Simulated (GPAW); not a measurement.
**TiPt in GPAW: convergence with smearing width (eV)**

Input of the first run (smearing width (eV) 0.5); the others differ in this setting and in those tied to it:

Contents of run.py:

```python
from ase.dft.bandgap import bandgap
from ase.io import read, write
from ase.units import GPa
from gpaw import GPAW, PW

atoms = read('TiPt.xyz')

calc = GPAW(mode=PW(600),
            xc='LDA',
            kpts={'size': (8, 8, 8), 'gamma': True},
            occupations={'name': 'methfessel-paxton', 'width': 0.5, 'order': 1},
            nbands=27,
            convergence={'density': 1e-05, 'energy': 1e-05},
            maxiter=100,
            txt='gpaw.txt')
atoms.calc = calc
energy = atoms.get_potential_energy()
forces = atoms.get_forces()
stress = atoms.get_stress()
calc.write('gs.gpw')
write('result.traj', atoms)
print(f'Energy: {energy:.6f} eV')
print('Forces (eV/A):')
print(forces.round(4))
print('Stress (GPa):', (stress / GPa).round(3))
print('Fermi level:', round(calc.get_fermi_level(), 4), 'eV')
print(f'Gap: {bandgap(calc)[0]:.4f} eV, direct: {bandgap(calc, direct=True)[0]:.4f} eV')
```

File TiPt.xyz:

```xyz
2
Lattice="3.1920000000 0.0000000000 0.0000000000 0.0000000000 3.1920000000 0.0000000000 0.0000000000 0.0000000000 3.1920000000" Properties=species:S:1:pos:R:3 pbc="T T T"
Pt     0.0000000000      0.0000000000      0.0000000000
Ti     1.5960000000      1.5960000000      1.5960000000
```

Potentials or basis: the program's PAW data sets (release 1.2.1) made for this functional, pw.

The run is started by

```console
$ OMP_NUM_THREADS=1 python run.py
```

Hardware: 1 thread of Arm Neoverse V1, with other jobs on the host.

Problem. The values tried are 0.5, 0.3, 0.2, 0.15, 0.1, 0.05, 0.025, 0.01, loosest first. From which on does the pressure stay within 0.1 GPa of the tightest run that finished?

Solution. From 0.2 on.

```csv
smearing width (eV),"energy less the tightest run, at zero smearing (meV/atom)",pressure (GPa),SCF cycles,CPU time (s),peak memory (GiB)
0.5,0.34,-13.61,11,19,0.16
0.3,0.14,-13.55,12,20,0.16
0.2,0.31,-13.47,11,19,0.16
0.15,0.44,-13.45,11,19,0.16
0.1,0.31,-13.45,11,19,0.16
0.05,-0.06,-13.42,11,20,0.16
0.025,-0.03,-13.40,11,19,0.16
0.01,0.00,-13.38,11,19,0.16
```

Against the tightest run, the energy stays within 1 meV/atom from 0.5 on. Narrower smearing needs a denser k mesh, so at a fixed mesh the narrowest width isn't the most accurate. The tightest run that finished is the yardstick and may itself not be fully converged.

The run has no spin-orbit coupling, so splittings on Pt are missing.
